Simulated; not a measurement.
Structure: a 15-atom cell of Ba₃MgTa₂O₉ (P-3m1) from a materials database, at its r2SCAN minimum. The symmetry is P-3m1 (No. 164, trigonal); a = 5.781 Å, c = 7.103 Å in the conventional setting, 13.70 Å³ an atom. Ba is surrounded by 12 O at 2.89–2.91 Å; Ba is surrounded by 12 O at 2.88–2.89 Å; Mg is surrounded by 6 O at 2.12 Å; Ta is surrounded by 6 O at 1.93–2.09 Å; O is surrounded by 1 Ta at 1.93 Å and 1 Mg at 2.12 Å and 4 Ba at 2.88–2.90 Å; O is surrounded by 2 Ta at 2.09 Å and 4 Ba at 2.89–2.91 Å.

```cif
data_structure
_symmetry_space_group_name_H-M 'P 1'
_symmetry_Int_Tables_number 1
_cell_length_a 5.7805
_cell_length_b 5.7805
_cell_length_c 7.1027
_cell_angle_alpha 90.000
_cell_angle_beta 90.000
_cell_angle_gamma 120.000
_cell_volume 205.54
loop_
_atom_site_label
_atom_site_type_symbol
_atom_site_fract_x
_atom_site_fract_y
_atom_site_fract_z
_atom_site_occupancy
Ba1 Ba 0.33333 0.66667 0.66376 1
Ba2 Ba 0.00000 0.00000 0.00000 1
Ba3 Ba 0.66667 0.33333 0.33624 1
Mg1 Mg 0.00000 0.00000 0.50000 1
Ta1 Ta 0.33333 0.66667 0.17704 1
Ta2 Ta 0.66667 0.33333 0.82296 1
O1 O 0.82809 0.17191 0.67521 1
O2 O 0.82809 0.65617 0.67521 1
O3 O 0.34383 0.17191 0.67521 1
O4 O 0.65617 0.82809 0.32479 1
O5 O 0.17191 0.34383 0.32479 1
O6 O 0.17191 0.82809 0.32479 1
O7 O 0.50000 0.00000 0.00000 1
O8 O 0.00000 0.50000 0.00000 1
O9 O 0.50000 0.50000 0.00000 1
```

4 runs of the program on this cell differ in the functional (and in the settings that go with it). Levels are in eV from each run's valence top; v1 is the last filled band, c1 the first empty one.

Run A, mean stress 0.0 GPa (compression positive):
```tsv
point	v4	v3	v2	v1	c1	c2
Γ	-0.32	-0.23	-0.18	-0.18	3.89	4.03
M	-0.68	-0.61	-0.58	-0.05	4.49	5.07
K	-0.96	-0.32	-0.32	-0.25	5.13	5.19
A	-0.39	0.00	0.00	0.00	4.26	4.36
L	-0.73	-0.61	-0.41	-0.27	4.15	5.21
H	-0.67	-0.62	-0.62	-0.61	4.83	4.83
```

Run B, mean stress +3.6 GPa (compression positive):
```tsv
point	v4	v3	v2	v1	c1	c2
Γ	-0.30	-0.23	-0.17	-0.17	3.45	3.60
M	-0.67	-0.62	-0.56	-0.05	4.07	4.64
K	-0.95	-0.32	-0.32	-0.25	4.71	4.78
A	-0.37	0.00	0.00	0.00	3.83	3.93
L	-0.71	-0.60	-0.41	-0.27	3.72	4.79
H	-0.67	-0.60	-0.60	-0.60	4.41	4.42
```

Run C, mean stress -1.0 GPa (compression positive):
```tsv
point	v4	v3	v2	v1	c1	c2
Γ	-0.33	-0.26	-0.18	-0.18	5.64	5.80
M	-0.71	-0.65	-0.62	-0.06	6.31	6.94
K	-1.03	-0.35	-0.35	-0.26	7.02	7.09
A	-0.40	0.00	0.00	0.00	6.05	6.15
L	-0.77	-0.64	-0.42	-0.30	5.95	7.12
H	-0.72	-0.66	-0.66	-0.65	6.69	6.70
```

Run D, mean stress -1.0 GPa (compression positive):
```tsv
point	v4	v3	v2	v1	c1	c2
Γ	-0.33	-0.25	-0.18	-0.18	4.89	5.04
M	-0.70	-0.64	-0.62	-0.05	5.54	6.17
K	-1.02	-0.34	-0.34	-0.26	6.25	6.32
A	-0.41	0.00	0.00	0.00	5.29	5.39
L	-0.77	-0.64	-0.42	-0.30	5.19	6.34
H	-0.72	-0.66	-0.66	-0.64	5.92	5.93
```

Q: Match the runs to PBE, r2SCAN, HSE06, PBE0.

A: A is r2SCAN, B is PBE, C is PBE0, D is HSE06. In order of the gap: PBE 3.45, r2SCAN 3.89, HSE06 4.89, PBE0 5.64 eV. The stress vanishes for r2SCAN, which relaxed the cell.

Calculated for a static, non-magnetic cell.

No spin-orbit coupling is included; it can move band edges with weight on the heavy atoms by tenths of an eV.

The program warns that its thresholds are loose for a hybrid's stress.

The meshes of the hybrids are coarse, so their gaps aren't converged to the digits shown.

Wall times with 15 atoms in the input: r2SCAN single point, 50 s; PBE band structure, 89 s; r2SCAN relaxation, 90 s; PBE relaxation, 97 s; PBE0 single point, 5.3 min; HSE06 single point, 5.9 min. They ran on one NVIDIA H100 GPU, with 2 threads of AMD EPYC 7R13 (Zen 3). The times give a sense of scale, and aren't a controlled comparison. The hosts were shared, so the times are rough. The program was a development build.
